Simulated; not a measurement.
An input for the program (TaSe2):

The input run.py:

```python
import json

import ase.io
import numpy as np

import dft as az

atoms = ase.io.read("TaSe2.cif")
atoms.info.pop("occupancy", None)

calculation = (
    az.Crystal.from_ase(atoms)
    .calculation()
    .kpoints(0, 9, 4)
    .functional("blyp")
    .pseudopotentials(kind="paw_fr")
    .spin("noncollinear", soc=True)
    .scf(extra_bands=7)
    .occupations(method="cold", width=0.15)
    .density_of_states(energy_step=0.05, projected=False, nscf_kmesh=(14, 14, 6))
    .forces()
    .stress()
    .band_table(publish=True)
)
outcome = calculation.run(threads=2, events_out="events.jsonl")

report = outcome.report
for line in open("events.jsonl"):
    event = json.loads(line)
    if event["event"] == "scf_iter":
        d = event["data"]
        print(f"SCF {d['iter']:3d}  HF = {d['harris_foulkes_ev']:.6f} eV  dr2 = {d['dr2_ev']:.2e} eV")
    elif event["event"] in ("relax_step", "md_step"):
        d = event["data"]
        print(f"{event['event']} {d['step']:3d}  E = {d['lagrangian_ev']:.6f} eV")
np.set_printoptions(precision=5, suppress=True, linewidth=110)
print("converged:", report["converged"], "after", report["n_iterations"], "iterations")
print(f"free energy {report['free_energy_ev']:.6f} eV, Fermi level {report['fermi_energy_ev']:.4f} eV")
for key in ("band_edges_ev", "magnetization_mub", "site_moments_mub", "site_moments_nc_mub", "forces_ev_ang",
                "stress_gpa"):
    if report.get(key) is not None:
        print(key, np.array(report[key]), sep="\n")
```

Contents of TaSe2.cif:

```cif
data_TaSe2
_cell_length_a 3.55603518
_cell_length_b 3.55603518
_cell_length_c 6.68644564
_cell_angle_alpha 90.00000000
_cell_angle_beta 90.00000000
_cell_angle_gamma 120.00000000
_space_group_name_H-M_alt 'P-3m1'
_space_group_name_Hall '-P 3 2"'
_space_group_IT_number 164
loop_
_space_group_symop_operation_xyz
'x,y,z'
'-x,-y,-z'
'-y,x-y,z'
'y,-x+y,-z'
'-x+y,-x,z'
'x-y,x,-z'
'y,x,-z'
'-y,-x,z'
'x-y,-y,-z'
'-x+y,y,z'
'-x,-x+y,-z'
'x,x-y,z'
loop_
_atom_site_label
_atom_site_type_symbol
_atom_site_symmetry_multiplicity
_atom_site_Wyckoff_symbol
_atom_site_fract_x
_atom_site_fract_y
_atom_site_fract_z
_atom_site_occupancy
Ta1 Ta 1 a 0.0000000000 0.0000000000 0.0000000000 1
Se1 Se 2 d 0.3333333333 0.6666666667 0.2466072700 1
```

Potentials or basis: built-in PAW.

Launch:

```bash
$ python run.py
```

Q: How does this run end?

A: The run stopped without a result. It printed:

Output:

```text
Traceback (most recent call last):
  File "run.py", line 25, in <module>
  [frames inside libraries left out]
dft.RefusalError: invalid value for `kpoints.mp_grid.grid`: each dimension must be in 1..=255
```

Cost: the run behind this (3 atoms in its input) lasted 1.2 s of wall time on 2 threads of Arm Neoverse V1. The host was shared with other jobs. The program was a development build.
